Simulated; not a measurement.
HfCo2:

```xyz
6
Lattice="0.0000 3.4490 3.4490 3.4490 0.0000 3.4490 3.4490 3.4490 0.0000" Properties=species:S:1:pos:R:3 pbc="T T T"
Hf    5.1735    5.1735    5.1735
Hf    3.4490    3.4490    3.4490
Co    2.5867    0.8622    2.5867
Co    2.5867    2.5867    0.8622
Co    0.8622    2.5867    2.5867
Co    0.8622    0.8622    0.8622
```

```yaml
Program: an electronic-structure code
Task: single point
Functional: PBE
Potentials_or_basis: built-in PAW
Cutoff: "420 eV (not typed: the program's choice for these potentials)"
k_mesh: 7 × 7 × 7
Occupations: fermi-dirac, width 0.05 eV
Spin: collinear spin, ferromagnetic start
Starting_moments: "[0.0, 0.0, 2.0, 2.0, 2.0, 2.0] μB"
```

On this cell: pressure -1.0 GPa; largest force zero by symmetry; net moment 2.57 μB per cell; site moments Hf -0.13; Co +0.77 μB; band gap on the k mesh none (metal or under the smearing width).

The same run follows on a disturbed copy (atoms moved at random, drawn with an rms of 0.05 Å):

```
CELL_PARAMETERS angstrom
0.00000 3.44900 3.44900
3.44900 0.00000 3.44900
3.44900 3.44900 0.00000
ATOMIC_POSITIONS crystal
Hf 0.74951 0.76174 0.74686
Hf 0.51103 0.49964 0.49773
Co 0.12960 0.63222 0.12543
Co 0.13503 0.13457 0.60876
Co 0.61986 0.12363 0.12281
Co 0.12530 0.13377 0.11586
```

Problem. What does the disturbed cell give?

Solution. The energy (extrapolated to zero smearing) moves by +6.8 meV/atom; pressure -0.7 GPa; largest force 0.548 eV/Å; net moment 2.57 μB per cell; site moments Hf -0.13, -0.12; Co +0.77, +0.78, +0.76 μB; band gap on the k mesh none (metal or under the smearing width).

Forces on the atoms (eV/Å):
```
Hf  -0.303  0.284 -0.066
Hf   0.218 -0.303 -0.009
Co  -0.123 -0.219  0.077
Co   0.301  0.188 -0.417
Co  -0.126  0.162  0.499
Co   0.033 -0.112 -0.083
```

Stress tensor (GPa, compression positive):
```
-0.67 -0.07  0.51
-0.07 -0.75 -0.51
 0.51 -0.51 -0.67
```

Time and hardware: of two timed runs behind this (PBE single point; inputs of 6 atoms), the shorter took 19 s of wall time and the longer 6.1 min, on 2 threads of Arm Neoverse V1. Launch command: `dft run input.yaml --threads 2 --pin off --max-ram 5120MiB --backend cpu --events-out ev --progress --plain --runs-dir out`. The hosts were shared with other jobs. The program was a development build.
